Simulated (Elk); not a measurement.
**Band table of Ga$_{2}$Pt**

```
Ga Pt
1.0
     0.00000    2.95550    2.95550
     2.95550    0.00000    2.95550
     2.95550    2.95550    0.00000
Ga Pt
2 1
Direct
  0.25000 0.25000 0.25000
  0.75000 0.75000 0.75000
  0.00000 0.00000 0.00000
```

The cell is entry 9009033 of the Crystallography Open Database, unrelaxed.

Level of theory: DFT with PBE, scalar-relativistic, in Elk 11.2.3 (with local patches); a Γ-centred 9×9×9 k mesh, Fermi–Dirac smearing of 0.054 eV, R·Kmax = 7.5, lmax = 8, sphere radii Ga 2.12, Pt 2.47 bohr, no spin polarisation. all-electron APW+lo with Dirac cores.

Spin–orbit coupling is left out of the bands (the Dirac cores keep it), which matters for the heavy atoms. Elk's basis wasn't converged run by run.

Path points, in fractions of the reciprocal vectors: Γ (0.000, 0.000, 0.000), X (0.500, 0.000, 0.500), U (0.625, 0.250, 0.625), K (0.375, 0.375, 0.750), L (0.500, 0.500, 0.500), W (0.500, 0.250, 0.750). The distance column jumps between branches of the path. Levels in eV from the Fermi level; bands 11 to 34, counted from the lowest band of the run. The gap is zero.

```
# k(1/Å) point b11 b12 b13 b14 b15 b16 b17 b18 b19 b20 b21 b22 b23 b24 b25 b26 b27 b28 b29 b30 b31 b32 b33 b34
0.000 Γ -15.04 -15.04 -14.96 -14.96 -14.96 -14.77 -14.77 -14.77 -14.65 -14.65 -11.21 -5.10 -5.10 -5.10 -3.38 -3.38 0.09 5.17 5.17 5.17 5.17 5.17 5.17 6.18
0.101 - -15.04 -15.04 -14.96 -14.94 -14.94 -14.77 -14.77 -14.77 -14.64 -14.63 -11.16 -5.16 -5.09 -5.09 -3.40 -3.37 0.16 4.24 4.24 4.78 5.24 5.98 5.98 5.99
0.202 - -15.04 -15.03 -14.96 -14.94 -14.94 -14.78 -14.78 -14.77 -14.66 -14.63 -11.03 -5.31 -5.04 -5.04 -3.47 -3.36 0.36 3.32 3.32 3.86 5.42 5.59 6.28 6.28
0.304 - -15.04 -15.00 -14.96 -14.93 -14.93 -14.78 -14.78 -14.77 -14.69 -14.63 -10.82 -5.53 -4.96 -4.96 -3.59 -3.34 0.63 2.45 2.45 2.73 5.18 5.74 6.58 6.58
0.405 - -15.03 -14.98 -14.96 -14.92 -14.92 -14.79 -14.79 -14.77 -14.72 -14.63 -10.52 -5.77 -4.85 -4.85 -3.74 -3.32 0.93 1.56 1.62 1.62 4.85 6.21 6.97 6.97
0.506 - -15.02 -14.98 -14.94 -14.91 -14.91 -14.80 -14.80 -14.78 -14.75 -14.64 -10.14 -6.01 -4.69 -4.69 -3.95 -3.29 0.41 0.84 0.84 1.21 4.60 6.83 7.45 7.45
0.607 - -15.02 -14.99 -14.91 -14.90 -14.90 -14.82 -14.81 -14.81 -14.76 -14.64 -9.68 -6.23 -4.50 -4.50 -4.20 -3.26 -0.65 0.12 0.12 1.44 4.43 7.58 8.01 8.01
0.709 - -15.01 -15.00 -14.89 -14.89 -14.88 -14.86 -14.82 -14.82 -14.75 -14.64 -9.14 -6.41 -4.55 -4.28 -4.28 -3.23 -1.57 -0.53 -0.53 1.62 4.32 8.42 8.64 8.64
0.810 - -15.01 -15.01 -14.89 -14.88 -14.88 -14.86 -14.83 -14.83 -14.75 -14.64 -8.53 -6.55 -5.01 -4.03 -4.03 -3.21 -2.26 -1.11 -1.11 1.75 4.26 9.28 9.31 9.31
0.911 - -15.02 -15.00 -14.91 -14.88 -14.88 -14.84 -14.84 -14.84 -14.75 -14.64 -7.87 -6.65 -5.61 -3.79 -3.79 -3.19 -2.70 -1.58 -1.58 1.84 4.23 9.94 9.94 10.05
1.012 - -15.02 -15.00 -14.93 -14.87 -14.87 -14.84 -14.84 -14.83 -14.75 -14.64 -7.22 -6.70 -6.25 -3.61 -3.61 -3.18 -2.90 -1.86 -1.86 1.88 4.22 10.39 10.39 10.54
1.063 X -15.02 -15.00 -14.93 -14.87 -14.87 -14.84 -14.84 -14.83 -14.75 -14.64 -7.05 -6.70 -6.42 -3.59 -3.59 -3.18 -2.92 -1.90 -1.90 1.88 4.22 10.46 10.46 10.61
1.110 - -15.02 -15.00 -14.93 -14.87 -14.87 -14.84 -14.84 -14.83 -14.75 -14.64 -7.05 -6.71 -6.41 -3.59 -3.58 -3.20 -2.96 -1.90 -1.88 1.91 4.24 10.23 10.30 10.70
1.204 - -15.02 -14.99 -14.93 -14.87 -14.87 -14.85 -14.84 -14.82 -14.76 -14.65 -7.04 -6.74 -6.33 -3.61 -3.50 -3.30 -3.24 -1.89 -1.69 2.12 4.47 9.45 9.69 10.85
1.298 - -15.00 -14.99 -14.93 -14.86 -14.86 -14.86 -14.85 -14.81 -14.76 -14.67 -7.02 -6.84 -6.15 -3.66 -3.64 -3.43 -3.36 -1.92 -1.37 2.40 4.95 8.71 8.94 10.90
1.392 - -14.99 -14.97 -14.94 -14.87 -14.86 -14.85 -14.85 -14.80 -14.77 -14.69 -7.04 -6.99 -5.88 -4.00 -3.72 -3.57 -3.15 -2.01 -0.97 2.64 5.69 8.04 8.13 10.51
1.439 U -14.98 -14.96 -14.94 -14.88 -14.86 -14.85 -14.85 -14.79 -14.77 -14.71 -7.18 -6.97 -5.72 -4.13 -3.76 -3.63 -3.02 -2.06 -0.75 2.75 6.13 7.73 7.73 10.14
2.090 K -14.98 -14.96 -14.94 -14.88 -14.86 -14.85 -14.85 -14.79 -14.77 -14.71 -7.18 -6.97 -5.72 -4.13 -3.76 -3.63 -3.02 -2.06 -0.75 2.75 6.13 7.73 7.73 10.14
2.192 - -14.96 -14.95 -14.93 -14.89 -14.87 -14.84 -14.84 -14.79 -14.77 -14.74 -7.60 -6.91 -5.36 -4.25 -3.87 -3.73 -2.68 -2.21 -0.22 2.94 6.86 7.14 7.17 9.50
2.295 - -14.96 -14.93 -14.91 -14.90 -14.88 -14.84 -14.83 -14.80 -14.78 -14.76 -8.10 -6.82 -5.08 -4.07 -4.01 -3.79 -2.37 -2.27 0.36 3.12 6.01 6.64 7.92 9.40
2.397 - -14.96 -14.94 -14.89 -14.89 -14.88 -14.85 -14.82 -14.82 -14.79 -14.73 -8.65 -6.69 -4.96 -4.16 -3.80 -3.63 -2.45 -1.80 0.98 3.33 5.21 6.23 7.84 9.37
2.500 - -14.98 -14.94 -14.90 -14.87 -14.86 -14.86 -14.84 -14.80 -14.79 -14.71 -9.19 -6.53 -4.89 -4.32 -3.79 -3.30 -2.21 -1.27 1.64 3.57 4.45 5.91 7.53 8.71
2.602 - -14.99 -14.95 -14.91 -14.90 -14.88 -14.83 -14.82 -14.78 -14.77 -14.69 -9.69 -6.32 -4.87 -4.49 -3.74 -3.27 -1.49 -0.70 2.31 3.77 3.86 5.67 7.25 8.07
2.705 - -15.00 -14.96 -14.95 -14.92 -14.90 -14.81 -14.80 -14.78 -14.74 -14.67 -10.14 -6.09 -4.88 -4.65 -3.67 -3.33 -0.55 -0.14 3.00 3.19 4.22 5.48 7.01 7.48
2.807 - -15.02 -14.98 -14.96 -14.93 -14.92 -14.79 -14.79 -14.77 -14.71 -14.66 -10.51 -5.83 -4.92 -4.80 -3.59 -3.37 0.30 0.53 2.85 3.67 4.63 5.36 6.82 6.98
2.910 - -15.03 -15.01 -14.95 -14.93 -14.93 -14.78 -14.78 -14.77 -14.68 -14.64 -10.81 -5.57 -4.98 -4.93 -3.51 -3.39 0.46 1.68 2.94 4.29 5.08 5.27 6.56 6.59
3.012 - -15.04 -15.03 -14.95 -14.94 -14.93 -14.77 -14.77 -14.77 -14.65 -14.63 -11.03 -5.33 -5.04 -5.02 -3.44 -3.39 0.33 2.88 3.47 4.79 5.21 5.53 6.29 6.29
3.115 - -15.04 -15.04 -14.95 -14.95 -14.94 -14.77 -14.77 -14.77 -14.64 -14.64 -11.16 -5.17 -5.09 -5.08 -3.40 -3.38 0.16 4.09 4.26 5.09 5.18 5.77 6.00 6.18
3.217 Γ -15.04 -15.04 -14.96 -14.96 -14.96 -14.77 -14.77 -14.77 -14.65 -14.65 -11.21 -5.10 -5.10 -5.10 -3.38 -3.38 0.09 5.17 5.17 5.17 5.17 5.17 5.17 6.18
3.314 - -15.05 -15.05 -14.95 -14.95 -14.95 -14.77 -14.77 -14.77 -14.64 -14.64 -11.17 -5.16 -5.09 -5.09 -3.39 -3.39 0.15 4.05 4.64 4.64 5.63 5.63 5.87 6.24
3.411 - -15.04 -15.04 -14.95 -14.94 -14.94 -14.77 -14.77 -14.77 -14.65 -14.65 -11.05 -5.32 -5.04 -5.04 -3.41 -3.41 0.30 2.92 4.10 4.10 5.71 5.79 5.79 6.59
3.508 - -15.02 -15.02 -14.95 -14.94 -14.94 -14.78 -14.78 -14.77 -14.66 -14.66 -10.86 -5.54 -4.97 -4.97 -3.44 -3.44 0.32 2.06 3.56 3.56 5.38 5.75 5.75 7.01
3.605 - -15.01 -15.01 -14.95 -14.92 -14.92 -14.79 -14.79 -14.78 -14.68 -14.68 -10.59 -5.81 -4.88 -4.88 -3.46 -3.46 -0.20 1.87 3.02 3.02 5.04 5.66 5.66 7.34
3.702 - -14.98 -14.98 -14.95 -14.92 -14.92 -14.80 -14.80 -14.79 -14.70 -14.70 -10.26 -6.09 -4.79 -4.79 -3.46 -3.46 -1.06 2.11 2.52 2.52 4.73 5.57 5.57 7.75
3.799 - -14.96 -14.96 -14.94 -14.91 -14.91 -14.81 -14.81 -14.80 -14.73 -14.73 -9.88 -6.38 -4.72 -4.72 -3.44 -3.44 -1.90 2.06 2.06 2.42 4.47 5.49 5.49 8.29
3.895 - -14.94 -14.93 -14.93 -14.90 -14.90 -14.82 -14.82 -14.82 -14.76 -14.76 -9.47 -6.67 -4.67 -4.67 -3.38 -3.38 -2.62 1.67 1.67 2.69 4.27 5.43 5.43 8.98
3.992 - -14.92 -14.90 -14.90 -14.88 -14.88 -14.83 -14.83 -14.83 -14.79 -14.79 -9.07 -6.95 -4.64 -4.64 -3.32 -3.32 -3.15 1.39 1.39 2.88 4.14 5.39 5.39 9.81
4.089 - -14.91 -14.88 -14.88 -14.86 -14.86 -14.85 -14.85 -14.85 -14.82 -14.82 -8.80 -7.16 -4.63 -4.63 -3.42 -3.28 -3.28 1.24 1.24 2.97 4.08 5.37 5.37 10.72
4.138 L -14.91 -14.88 -14.88 -14.85 -14.85 -14.85 -14.85 -14.85 -14.83 -14.83 -8.76 -7.19 -4.63 -4.63 -3.46 -3.27 -3.27 1.22 1.22 2.98 4.07 5.37 5.37 10.98
4.188 - -14.91 -14.88 -14.88 -14.86 -14.86 -14.85 -14.85 -14.84 -14.83 -14.83 -8.74 -7.19 -4.63 -4.62 -3.46 -3.28 -3.27 1.13 1.20 2.98 4.15 5.40 5.42 10.85
4.288 - -14.91 -14.89 -14.88 -14.88 -14.87 -14.84 -14.84 -14.84 -14.81 -14.81 -8.65 -7.16 -4.67 -4.57 -3.53 -3.29 -3.26 0.54 1.01 3.01 4.56 5.70 5.80 10.05
4.388 - -14.92 -14.91 -14.90 -14.89 -14.87 -14.84 -14.84 -14.82 -14.80 -14.80 -8.47 -7.12 -4.75 -4.48 -3.69 -3.31 -3.23 -0.22 0.66 3.17 4.80 6.41 6.47 9.33
4.488 - -14.93 -14.92 -14.92 -14.90 -14.87 -14.84 -14.83 -14.81 -14.78 -14.78 -8.20 -7.07 -4.84 -4.36 -3.93 -3.31 -3.18 -0.98 0.22 3.47 4.86 7.13 7.38 8.87
4.589 - -14.94 -14.94 -14.93 -14.91 -14.86 -14.85 -14.83 -14.80 -14.77 -14.77 -7.86 -7.02 -4.93 -4.44 -4.03 -3.30 -3.11 -1.64 -0.23 3.88 4.88 7.67 7.89 8.73
4.689 - -14.95 -14.95 -14.94 -14.91 -14.86 -14.85 -14.83 -14.79 -14.75 -14.75 -7.47 -6.97 -5.00 -4.83 -3.86 -3.28 -3.02 -2.19 -0.61 4.32 4.88 7.45 8.09 8.62
4.789 - -14.95 -14.95 -14.95 -14.91 -14.85 -14.85 -14.83 -14.78 -14.75 -14.75 -7.10 -6.93 -5.24 -5.06 -3.66 -3.22 -2.94 -2.64 -0.88 4.71 4.88 7.26 7.60 9.20
4.889 W -14.96 -14.95 -14.95 -14.92 -14.85 -14.85 -14.83 -14.78 -14.75 -14.75 -6.92 -6.92 -5.44 -5.07 -3.58 -3.09 -2.90 -2.90 -0.98 4.87 4.87 7.20 7.40 9.44
4.986 - -14.96 -14.96 -14.94 -14.90 -14.85 -14.85 -14.83 -14.77 -14.77 -14.72 -6.96 -6.87 -5.67 -4.80 -3.58 -3.11 -3.09 -2.68 -1.02 4.01 5.84 6.34 8.37 9.48
5.083 - -14.98 -14.97 -14.94 -14.88 -14.86 -14.85 -14.84 -14.79 -14.76 -14.69 -7.00 -6.81 -5.95 -4.35 -3.58 -3.29 -3.09 -2.44 -1.14 3.25 5.54 6.87 9.53 9.60
5.179 - -15.00 -14.99 -14.93 -14.87 -14.86 -14.86 -14.84 -14.81 -14.76 -14.67 -7.02 -6.77 -6.18 -3.88 -3.58 -3.43 -3.09 -2.22 -1.35 2.62 4.90 7.97 9.79 10.75
5.276 - -15.02 -15.00 -14.93 -14.87 -14.87 -14.85 -14.84 -14.82 -14.76 -14.65 -7.04 -6.73 -6.33 -3.58 -3.53 -3.44 -3.07 -2.03 -1.61 2.16 4.47 9.10 10.05 11.08
5.373 - -15.02 -15.00 -14.93 -14.87 -14.87 -14.84 -14.84 -14.83 -14.75 -14.64 -7.05 -6.71 -6.41 -3.58 -3.58 -3.20 -2.96 -1.92 -1.86 1.91 4.25 10.16 10.35 10.73
5.421 X -15.02 -15.00 -14.93 -14.87 -14.87 -14.84 -14.84 -14.83 -14.75 -14.64 -7.05 -6.70 -6.42 -3.59 -3.59 -3.18 -2.92 -1.90 -1.90 1.88 4.22 10.46 10.46 10.61
```

Cost: the Elk run behind this (3 atoms in its input) took 49 s of wall time on one thread of Intel Xeon Platinum 8488C (Sapphire Rapids). The command was `OMP_NUM_THREADS=1 elk`. The host was shared, so the time is rough.
